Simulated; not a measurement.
# SiO2 (Cristobalite) (P4_12_12): relaxation of cell and atoms with PBE+D3(BJ)

Aim: the relaxation of cell and atoms of SiO2 (Cristobalite) with PBE+D3(BJ).

All numbers are computed with an electronic-structure code; they aren't measurements. Logs are shortened: lines on timing, memory, paths and dates and some standing lists are left out, and cuts for length are marked.

**1. The crystal as given**

It takes space group P4_12_12 (No. 92, tetragonal). The conventional cell has a = 4.982 Å, b = 4.982 Å, c = 6.963 Å, α = 90.00°, β = 90.00°, γ = 90.00°. Si (site symmetry 2) is surrounded by 4 O at 1.60 to 1.61 Å. Around O (site symmetry 1) lie 2 Si at 1.60 to 1.61 Å.

**2. Relaxation of cell and atoms, PBE+D3(BJ)**

The input, input.yaml:

```yaml
crystal:
  lattice:
    - [4.982, 0.0, 0.0]
    - [0.0, 4.982, 0.0]
    - [0.0, 0.0, 6.963]
  atoms:
    - { symbol: Si, position: [0.79897, 0.20103, 0.75] }
    - { symbol: Si, position: [0.70103, 0.70103, 0.5] }
    - { symbol: Si, position: [0.20103, 0.79897, 0.25] }
    - { symbol: Si, position: [0.29897, 0.29897, 0.0] }
    - { symbol: O, position: [0.10347, 0.23989, 0.82187] }
    - { symbol: O, position: [0.26011, 0.60347, 0.07187] }
    - { symbol: O, position: [0.89653, 0.76011, 0.32187] }
    - { symbol: O, position: [0.73989, 0.39653, 0.57187] }
    - { symbol: O, position: [0.60347, 0.26011, 0.92813] }
    - { symbol: O, position: [0.76011, 0.89653, 0.67813] }
    - { symbol: O, position: [0.39653, 0.73989, 0.42813] }
    - { symbol: O, position: [0.23989, 0.10347, 0.17813] }
hamiltonian:
  xc: pbe
  pseudopotentials: { kind: paw }
  dispersion: d3bj
kpoints:
  mp_grid: { grid: [6, 6, 4] }
scf:
  occupations: { method: fermi_dirac, width: 0.05 }
output:
  forces: true
  stress: true
  eigenvalues: true
relax:
  f_tol: 0.01
  max_steps: 40
  cell: { stress_tol: 0.05 }
```

Potentials or basis: built-in PAW.

On the command line:

```sh
dft run input.yaml --threads 4 --pin off --max-ram 11264MiB --backend cpu --events-out ev --progress --plain --runs-dir out
```

Standard output:

```text
Warning: RAYON_NUM_THREADS=4 ignored (pool sized by the plan → 4); use --threads N
Engine: dft, aarch64-unknown-linux-gnu
Pseudopotentials: kind: paw
Pseudopotential: Si, paw, valence charge 4, recommended cutoff 420 eV (normal), Si.paw
Pseudopotential: O, paw, valence charge 6, recommended cutoff 420 eV (normal), O.paw
Functional definition: PBE
  parameter kappa = 0.804
  parameter beta = 0.06672455060314922
  exchange = pbe_x(kappa = kappa, mu = beta*pi^2/3)
  correlation = pbe_c(beta = beta)
Crystal: 12 atoms, lattice volume = 172.824 Å³
Basis set: ecut = 420 eV, 3387 PW (Γ), exchange–correlation on 72×72×96 points (8 copies of the dense FFT grid, shifted against one another)
Bands: 44, of which v1, the nominal top of the filled ones, is band 32 counted from 1 (31 counted from 0)
Symmetry: 8 space group operations
Space group: P41212 (ITA 92), of the structure as read, at distance tolerance 5.6e-5 Å
k-points: 30 of 144 (time reversal used)
Non-local potential: Si, projectors of the file, l = 0: 2, l = 1: 2, l = 2: 2
Non-local potential: O, projectors of the file, l = 0: 2, l = 1: 2, l = 2: 1
PAW form: soft (Blöchl's): semilocal exchange-correlation on the pseudo side does not see the compensation charge
PAW one-centre angular grid: Si, 110 points (default); XC on 64 Gauss nodes
PAW one-centre angular grid: O, 110 points (default); XC on 64 Gauss nodes
Initial density: superposition of atomic densities (neutral atoms: chi_scale 0, normalization atom), corrected by the library's trained network
Initial wavefunctions: pseudopotential atomic-orbital guess
Functional: x = pbe(κ = 0.804, μ = 0.2195149727645171), c = pbe(β = 0.06672455060314922)
SCF iter   1: F=—  HF=-7097.689768 eV  |F-HF|=—  |Δ(HF+E_count)|=         —  Δρ=9.91e-4  dr2=4.93e-4  ethr=1.77e-3  ⟨swp⟩=7.0  Hψ=6996  notcnv=0  defer=38
preconditioner: auto → Resta (q_TF=auto, 2.312 Å⁻¹)  ε∞=2.8  [insulator: Δε(μ)=5.756 eV  Ē_g=16.801 eV  σ=0.050 eV  W_gap=1.00  n_scr=36 (ndim 8)  ℏωp=22.6 eV  f_vac=0.232  D(μ)=0.00/eV (n_scr^D=0)  ε∞_Penn≈2.8]
SCF iter   2: F=—  HF=-7097.692857 eV  |F-HF|=—  |Δ(HF+E_count)|=   3.09e-3  Δρ=5.23e-4  dr2=1.39e-4  ethr=7.71e-7  ⟨swp⟩=2.6  Hψ=2574  notcnv=0  defer=70
SCF iter   3: F=—  HF=-7097.693735 eV  |F-HF|=—  |Δ(HF+E_count)|=   8.78e-4  Δρ=2.06e-4  dr2=3.69e-5  ethr=2.17e-7  ⟨swp⟩=2.0  Hψ=2127  notcnv=0  defer=70
SCF iter   4: F=—  HF=-7097.694341 eV  |F-HF|=—  |Δ(HF+E_count)|=   6.06e-4  Δρ=3.89e-5  dr2=1.48e-6  ethr=5.76e-8  ⟨swp⟩=2.0  Hψ=1869  notcnv=0  defer=70
SCF iter   5: F=—  HF=-7097.694343 eV  |F-HF|=—  |Δ(HF+E_count)|=   2.02e-6  Δρ=1.36e-5  dr2=1.94e-7  ethr=2.32e-9  ⟨swp⟩=2.6  Hψ=2325  notcnv=0  defer=70
SCF iter   6: F=-7097.694343 eV  HF=-7097.694343 eV  |F-HF|=5.86e-9  |Δ(HF+E_count)|=   4.48e-7  Δρ=1.37e-6  dr2=2.97e-9  ethr=1.56e-10  ⟨swp⟩=11.4  Hψ=6511  notcnv=0
SCF 1 converged in 6 iterations: F = -7097.694343 eV  dr2 = 2.97e-9
relax step   1: F+E_penalty+E_count = -7097.69434323 eV  Δ(F+E_penalty+E_count) = +0.000e0 eV  max|allowed force component| = 3.948e-1 eV/Å  Δτ_max = 0.0000 Å  P = +4.788 GPa  Ω = 172.824 Å³  (6 SCF iters, dr2 threshold 1.00e-7 eV, accepted)
Crystal: 12 atoms, lattice volume = 174.625 Å³
Basis set: ecut = 420 eV, 3419 PW (Γ), exchange–correlation on 72×72×96 points (8 copies of the dense FFT grid, shifted against one another)
Initial density: handed on by an earlier stage of this run
Initial wavefunctions: those handed on with the density
iter 1 solved again at ethr=2.14e-5 eV; its pass at ethr=3.10e-3 eV (dr2=1.37e-2 eV) is discarded
SCF iter   1: F=—  HF=-7097.745459 eV  |F-HF|=—  |Δ(HF+E_count)|=         —  Δρ=2.83e-3  dr2=1.24e-2  ethr=2.14e-5  ⟨swp⟩=2.0  Hψ=4851  notcnv=0
preconditioner: auto → Resta (q_TF=auto, 2.308 Å⁻¹)  ε∞=2.8  [insulator: Δε(μ)=5.656 eV  Ē_g=16.664 eV  σ=0.050 eV  W_gap=1.00  n_scr=36 (ndim 8)  ℏωp=22.5 eV  f_vac=0.236  D(μ)=0.00/eV (n_scr^D=0)  ε∞_Penn≈2.8]
SCF iter   2: F=—  HF=-7097.741506 eV  |F-HF|=—  |Δ(HF+E_count)|=   3.95e-3  Δρ=8.78e-4  dr2=1.37e-3  ethr=1.93e-5  ⟨swp⟩=2.0  Hψ=2076  notcnv=0
SCF iter   3: F=—  HF=-7097.741063 eV  |F-HF|=—  |Δ(HF+E_count)|=   4.43e-4  Δρ=3.61e-4  dr2=3.33e-4  ethr=2.14e-6  ⟨swp⟩=2.0  Hψ=2157  notcnv=0
[... 81 lines left out ...]
SCF iter   3: F=—  HF=-7097.808922 eV  |F-HF|=—  |Δ(HF+E_count)|=   2.67e-7  Δρ=7.68e-6  dr2=1.31e-8  ethr=2.36e-10  ⟨swp⟩=2.9  Hψ=2378  notcnv=0
SCF iter   4: F=—  HF=-7097.808922 eV  |F-HF|=—  |Δ(HF+E_count)|=   2.80e-8  Δρ=4.25e-7  dr2=1.25e-10  ethr=2.04e-11  ⟨swp⟩=2.0  Hψ=2280  notcnv=0
SCF iter   5: F=-7097.808922 eV  HF=-7097.808922 eV  |F-HF|=3.64e-11  |Δ(HF+E_count)|=  1.94e-10  Δρ=1.31e-7  dr2=1.91e-11  ethr=1.00e-12  ⟨swp⟩=6.2  Hψ=4843  notcnv=0
SCF 9 converged in 5 iterations: F = -7097.808922 eV  dr2 = 1.91e-11
relax step   9: F+E_penalty+E_count = -7097.80892245 eV  Δ(F+E_penalty+E_count) = +3.456e-3 eV  max|allowed force component| = 2.104e-3 eV/Å  Δτ_max = 0.0000 Å  P = -0.035 GPa  Ω = 167.047 Å³  stress off target by 4.90e-2 GPa  SCF on the basis re-selected at this cell (its energy is not comparable with the rows above)  (5 SCF iters)
basis re-selected at this cell: Δ(F+E_penalty+E_count) = +3.456e-3 eV, ΔP = -0.022 GPa vs the last step (what re-selecting the basis moved, of the pressure what is left beyond the Pulay correction that the steps carried, after the strain that the cell walked since its last selection, with what the two solves' SCF thresholds leave and, on support functions, any second-order correction that the steps lacked; it is no measure of the basis error at this ecutwfc). This SCF's stress stands 4.90e-2 GPa from its target on what of the cell is left free (relax.cell.stress_tol is 5.00e-2 GPa) and its largest allowed force component is 2.10e-3 eV/Å (relax.f_tol is 1.00e-2 eV/Å): within both
SCF converged after 5 iterations
Free energy (F): -7097.808922 eV
Harris-Foulkes:  -7097.808922 eV  (|F-HF|=3.64e-11)
Internal energy: -7097.808922 eV  (E = F + TS)
E sigma→0 (E₀):  -7097.808922 eV
Fermi energy:    4.501581 eV
--- Per-component energies (eV) ---
  E_band       = -333.107138
  E_kinetic    = 1606.946209
  E_local      = -4301.322734  (includes V_loc(G=0)·N_el)
  E_nonlocal   = 479.954801
  E_hartree    = 1567.244217
  E_xc         = -816.495192
  E_vxc        = -947.611712  (∫ρ·V_xc dr)
  E_paw        = -3324.258639  (= ΣΔE_a)
  E_vpaw       = -305.582780  (= ΣTr[D̂ρ^β])
  E_aug_tail   = 0.020680  (compensation charges beyond the density's cutoff)
  E_ewald      = -2308.388872
  E_disp       = -1.509393  (pairwise vdW)
  E_smearing   = -0.000000  (= −TS)
  E_closure    = 0.000000  (closes the sum)
  Σ components = -7097.808922   (vs F -7097.808922, Δ=0.00e0)
--- Forces (eV/Å), atoms counted from 1 ---
  atom   1  Si    -0.00091603     0.00091603    -0.00000000
  atom   2  Si     0.00091603     0.00091603     0.00000000
  atom   3  Si     0.00091603    -0.00091603    -0.00000000
  atom   4  Si    -0.00091603    -0.00091603     0.00000000
  atom   5  O      0.00210405    -0.00018169     0.00005227
  atom   6  O      0.00018169     0.00210405     0.00005227
  atom   7  O     -0.00210405     0.00018169     0.00005227
  atom   8  O     -0.00018169    -0.00210405     0.00005227
  atom   9  O      0.00210405     0.00018169    -0.00005227
  atom  10  O      0.00018169    -0.00210405    -0.00005227
  atom  11  O     -0.00210405    -0.00018169    -0.00005227
  atom  12  O     -0.00018169     0.00210405    -0.00005227
  max |Σ_I F_I| component: 1.11e-17 eV/Å
--- Stress (GPa, compression-positive) ---
       -0.027761       0.000000       0.000000
        0.000000      -0.027761      -0.000000
        0.000000      -0.000000      -0.049014
  P = ⅓ Tr σ = -0.0348 GPa (-0.348 kbar)
--- Band table (eV; the first three rows and the last of 30) ---
  k-point 0: bands = ["-17.7179", "-16.8118", "-16.8118", "-15.6789", "-15.6179", "-15.6175", "-15.6135", "-15.6135", "-7.6111", "-5.5591", "-5.5591", "-4.0454", "-3.8977", "-3.8977", "-3.4165", "-3.2296", "-1.3432", "-1.2978", "-1.2978", "-0.6852", "-0.4979", "-0.2173", "-0.0087", "0.0200", "0.0200", "0.2299", "0.4008", "0.4008", "0.9292", "1.2473", "1.2473", "1.6433", "7.2893", "10.4387", "10.4387", "10.9355", "10.9355", "11.1964", "11.8820", "12.4547", "12.8216", "12.8216", "13.1264", "13.4249"]
  k-point 1: bands = ["-17.6535", "-17.1760", "-16.4169", "-15.7792", "-15.6177", "-15.6164", "-15.6161", "-15.6122", "-7.4401", "-6.2997", "-4.8832", "-4.1288", "-3.8875", "-3.7731", "-3.5270", "-3.3265", "-1.2711", "-1.2551", "-1.1824", "-0.6578", "-0.4477", "-0.1996", "-0.1684", "-0.0984", "-0.0139", "0.0899", "0.3813", "0.8027", "0.9624", "1.0264", "1.2454", "1.5360", "7.6601", "9.7588", "10.5327", "10.9938", "11.2012", "11.5289", "11.6253", "12.5320", "12.5963", "12.8579", "12.9538", "13.1175"]
  k-point 2: bands = ["-17.4667", "-17.4667", "-16.0487", "-16.0487", "-15.6176", "-15.6176", "-15.6135", "-15.6135", "-6.9690", "-6.9690", "-4.3948", "-4.3948", "-3.7396", "-3.7396", "-3.5531", "-3.5531", "-1.2055", "-1.2055", "-0.8735", "-0.8735", "-0.3275", "-0.3275", "-0.1206", "-0.1206", "-0.1086", "-0.1086", "0.6769", "0.6769", "1.0411", "1.0411", "1.2712", "1.2712", "8.6009", "8.6009", "10.9180", "10.9180", "11.4141", "11.4141", "12.2313", "12.2313", "12.3005", "12.3005", "13.1665", "13.1665"]
  k-point 29: bands = ["-16.7686", "-16.7686", "-16.7686", "-16.7686", "-15.6993", "-15.6993", "-15.6993", "-15.6993", "-5.6216", "-5.6216", "-5.6216", "-5.6216", "-3.2455", "-3.2455", "-3.2455", "-3.2455", "-1.2966", "-1.2966", "-1.2966", "-1.2966", "-0.5738", "-0.5738", "-0.5738", "-0.5738", "0.3404", "0.3404", "0.3404", "0.3404", "1.0960", "1.0960", "1.0960", "1.0960", "10.7563", "10.7563", "10.7563", "10.7563", "11.4446", "11.4446", "11.4446", "11.4446", "11.8908", "11.8908", "11.8908", "11.8908"]
--- Relaxed structure (7 steps of the walk, 7 accepted, 2 SCFs on fresh bases) ---
  F+E_penalty+E_count = -7097.80892245 eV   max|allowed force component| = 2.104e-3 eV/Å   (the final SCF, on the basis selected at the relaxed cell)
  cell:  # Å, volume = 167.0471 Å³
    - [4.946829172574636, 6.4596283124011e-34, 3.690983818711727e-18]
    - [8.182195862374729e-34, 4.946829172574636, -1.7228947366570186e-33]
    - [5.1586351524869034e-18, -2.4080968107179706e-33, 6.826296436547986]
  atoms:
    - { symbol: Si, position: [0.8092232549072098, 0.19077674509279027, 0.75] }
    - { symbol: Si, position: [0.6907767450927903, 0.6907767450927903, 0.5] }
    - { symbol: Si, position: [0.19077674509279027, 0.8092232549072098, 0.25] }
    - { symbol: Si, position: [0.30922325490720975, 0.30922325490720975, -6.348132619934531e-20] }
    - { symbol: O, position: [0.12379872256869462, 0.23502807323167435, 0.8107413250366543] }
    - { symbol: O, position: [0.26497192676832576, 0.6237987225686944, 0.060741325036654484] }
    - { symbol: O, position: [0.8762012774313054, 0.7649719267683257, 0.3107413250366544] }
    - { symbol: O, position: [0.7350280732316744, 0.37620127743130544, 0.5607413250366544] }
    - { symbol: O, position: [0.6237987225686944, 0.2649719267683257, 0.9392586749633457] }
    - { symbol: O, position: [0.7649719267683257, 0.8762012774313054, 0.6892586749633456] }
    - { symbol: O, position: [0.37620127743130544, 0.7350280732316744, 0.4392586749633456] }
    - { symbol: O, position: [0.2350280732316743, 0.12379872256869462, 0.1892586749633455] }
```

It took 48 s on 4 threads of Arm Neoverse V2, shared host; peak memory 0.55 GiB.

What came out:

```yaml
Free_energy: -7097.8089 eV
Relaxed_volume: 13.92 Å³/atom
Relaxed_cell: a = 4.947 Å, b = 4.947 Å, c = 6.826 Å, α = 90.00°, β = 90.00°, γ = 90.00°
Space_group_after_relaxing_to_0.05_Å: P4_12_12 (No. 92)
Energy_gained_by_relaxing: 9.5 meV/atom
Ionic_steps: 9
Pressure_after_relaxing: 0.0 GPa
Band_gap_on_the_k_mesh: 5.65 eV, direct
```

Forces in eV/Å, atoms in the order of the input:
```
Si  -0.001  0.001  0.000
Si   0.001  0.001  0.000
Si   0.001 -0.001  0.000
Si  -0.001 -0.001  0.000
O    0.002  0.000  0.000
O    0.000  0.002  0.000
O   -0.002  0.000  0.000
O    0.000 -0.002  0.000
O    0.002  0.000  0.000
O    0.000 -0.002  0.000
O   -0.002  0.000  0.000
O    0.000  0.002  0.000
```

Step by step:
```
step  energy change (eV)  largest force (eV/Å)  volume (Å³)
   1              0.0000                0.4143       172.82
   2             -0.0472                0.2744       174.62
   3             -0.0706                0.0891       176.17
   4             -0.0915                0.0667       173.94
   5             -0.1254                0.0051       168.56
   6             -0.1270                0.0054       168.11
   7             -0.1138                0.0054       168.11
   8             -0.1180                0.0021       167.05
   9             -0.1146                0.0021       167.05
```

Final structure:
```xyz
12
Lattice="4.9468 0.0000 0.0000 0.0000 4.9468 0.0000 0.0000 0.0000 6.8263" Properties=species:S:1:pos:R:3 pbc="T T T"
Si    4.0031    0.9437    5.1197
Si    3.4172    3.4172    3.4131
Si    0.9437    4.0031    1.7066
Si    1.5297    1.5297    0.0000
O     0.6124    1.1626    5.5344
O     1.3108    3.0858    0.4146
O     4.3344    3.7842    2.1212
O     3.6361    1.8610    3.8278
O     3.0858    1.3108    6.4117
O     3.7842    4.3344    4.7051
O     1.8610    3.6361    2.9985
O     1.1626    0.6124    1.2919
```

Caveat: the plane-wave basis is chosen anew once the cell has moved, so the energies of steps on either side of that aren't comparable; the pressure holds a Pulay correction of +0.6 GPa for the finite cutoff. A k mesh can miss the band edges.
